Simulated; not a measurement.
InO: moving O off its site

InO, P-6m2, a = 3.430 Å, c = 15.852 Å. The cell holds a free layer, 11 Å of vacuum away from its images, not a bulk crystal. The program: PBE+D3(BJ), PAW, 420 eV, Γ-centred 12×12×2 mesh on 4 atoms, Gaussian smearing 0.05 eV; no spin polarisation.

```
CELL_PARAMETERS angstrom
3.42978 0.00000 0.00000
-1.71489 2.97028 0.00000
0.00000 0.00000 15.85202
ATOMIC_POSITIONS crystal
In 0.66667 0.33333 0.58953
In 0.66667 0.33333 0.41047
O 0.00000 0.00000 0.63988
O 0.00000 0.00000 0.36012
```

Atom 3 (O) moves by x along the unit vector (0.707, 0.707, 0.000), with its periodic images; all else is held. y is the free energy of the cell over the start, F the force along the path summed over the moved atoms.

| x (Å) | y (meV) | F (eV/Å) |
| --- | --- | --- |
| -0.300 | ? | ? |
| -0.240 | 212.9 | 1.65 |
| -0.180 | 124.1 | 1.30 |
| -0.120 | 57.4 | 0.92 |
| -0.060 | 15.0 | 0.49 |
| 0.000 | 0.0 | 0.00 |
| 0.120 | 70.2 | -1.24 |
| 0.180 | 167.9 | -2.04 |
| 0.240 | 318.8 | -3.02 |
| 0.300 | 534.1 | -4.20 |

Q: Fit y = c2 x² + c3 x³ + c4 x⁴ to the energies of the other rows, give the force constant, and predict energy and force of the missing row.

A: Least squares on the rows shown. y = 4339.9 x² + 3832.9 x³ + 4907.9 x⁴. The force constant is 2 c2 = 8.68 eV/Å² (for all images moving together, not for a lone atom). The force −dy/dx at the missing row is 2.10 eV/Å (computed 1.98). At x = -0.300 the fit asked for gives 326.9 meV. The run gave 322.1 meV, so the fit is 4.8 meV too high, a small miss on the scale of the series.

Cost: 10 runs of about 2.7 core-minutes in all, on AMD EPYC 9R45 (Zen 5) (shared hosts).